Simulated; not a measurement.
Compressing SrPd2: a fit and a missing row

SrPd2, Fd-3m, a = 7.931 Å. The structure is a COD entry; whether it is the stable form wasn't checked. The program: PBE, PAW, 420 eV, Γ-centred 8×8×8 mesh on 6 atoms, Gaussian smearing 0.10 eV; no spin polarisation. Symmetry fixes shape and atoms, so the cell is only scaled; pressure is positive in compression.

```
V (Å³/atom) P (GPa)
     18.292        ?
     18.915     9.59
     19.539     5.80
     20.162     2.64
     20.786    -0.01
     21.410    -2.23
     22.033    -4.08
     22.865    -6.09
```

Task: Take V0 = 20.786 Å³/atom, count pressures from its P0 = -0.01 GPa, fit the third-order Birch–Murnaghan form to the other rows, and predict the missing pressure.

Result: With the Eulerian strain f = ½[(V0/V)^(2/3) − 1] and y = (P − P0)/[3f(1 + 2f)^(5/2)], the form is the line y = B0 + 1.5 B0 (B0′ − 4) f. Rows (f, y): 0.03245, 84.3; 0.02105, 83.0; 0.01026, 81.8; -0.00976, 79.6; -0.01905, 78.5; -0.03079, 77.2. Means f = 0.0006933, y = 80.733; Σ(Δf)² = 0.003005, ΣΔfΔy = 0.3368; the slope is their ratio. y = 80.66 + 112.1 f GPa, so B0 = 80.7 GPa and B0′ = 4 + 2 × (112.1)/(3 × 80.66) = 4.93. At V = 18.292, f = 0.04447, y = 85.65 and P = 14.13 GPa. The run gave 14.12 GPa, so the fit is 0.01 GPa too high, a small miss on the scale of the series.

Wall-clock times with 6 atoms in the input, where recorded: PBE single point (7 runs), 9.7 to 17 s each; PBE cell relaxation, 66 s. They ran on one thread of Arm Neoverse V1. Each time covers all that its run computed. The hosts were shared, so the times are rough. The program was a development build.
